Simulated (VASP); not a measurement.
Set up this calculation in VASP 6.6.1, as the native input.

```
Task                   : band structure
Functional             : PBEsol
Potentials or basis    : VASP PAW PBE potentials, release 64 (W_sv, O)
Cutoff                 : 520 eV
k mesh                 : 8 × 8 × 8
Occupations            : gaussian, width 0.02 eV
Spin                   : no spin polarisation
Ladder                 : free
Further INCAR settings : ALGO = Normal; EDIFF = 1e-06
```

The structure of WO3 lies in POSCAR:

```
WO3
1.0
    3.8062047500      0.0000000000      0.0000000000
    0.0000000000      3.8062047500      0.0000000000
    0.0000000000      0.0000000000      3.8062047500
W O
1 3
Direct
    0.0000000000      0.0000000000      0.0000000000
    0.5000000000      0.0000000000      0.0000000000
    0.0000000000      0.5000000000      0.0000000000
    0.0000000000      0.0000000000      0.5000000000
```

The cell comes from a database or a generator and needn't be the stable form of this composition.

These files were run (other wordings do the same):

INCAR

```
PREC = Accurate
ENCUT = 520
EDIFF = 1E-6
ISMEAR = 0
SIGMA = 0.02
LREAL = F
LASPH = T
NELM = 100
ALGO = Normal
ISIF = 2
LWAVE = F
LCHARG = F
LMAXMIX = 4
GGA = PS
```

KPOINTS

```
regular mesh
0
Gamma
  8 8 8
```

KPOINTS_OPT

```
path GXMGRX,MR
10
line-mode
reciprocal
 0.0000000000  0.0000000000  0.0000000000  G
 0.0000000000  0.5000000000  0.0000000000  X

 0.0000000000  0.5000000000  0.0000000000  X
 0.5000000000  0.5000000000  0.0000000000  M

 0.5000000000  0.5000000000  0.0000000000  M
 0.0000000000  0.0000000000  0.0000000000  G

 0.0000000000  0.0000000000  0.0000000000  G
 0.5000000000  0.5000000000  0.5000000000  R

 0.5000000000  0.5000000000  0.5000000000  R
 0.0000000000  0.5000000000  0.0000000000  X

 0.5000000000  0.5000000000  0.0000000000  M
 0.5000000000  0.5000000000  0.5000000000  R
```

Potentials or basis: VASP PAW PBE potentials, release 64 (W_sv, O).

Run with:

```bash
$ cat potpaw_PBE.64/W_sv/POTCAR potpaw_PBE.64/O/POTCAR > POTCAR
$ mpirun -np 1 vasp_std > vasp.out
```

It gave:

```yaml
Pressure: 0.4 GPa
Band_gap_on_the_k_mesh: 0.55 eV, indirect (least direct gap 1.62 eV)
Band_gap_along_the_path: 0.55 eV, indirect (least direct gap 1.62 eV)
```

Caveat: the PAW data sets were made with another functional, which shifts forces and pressure a little; spin-orbit coupling is left out, which moves the levels of the heavy elements.

Run time: 39 s on 1 thread of Intel(R) Xeon(R) Platinum 8488C (Sapphire Rapids), on a shared host, peak memory 0.17 GiB.
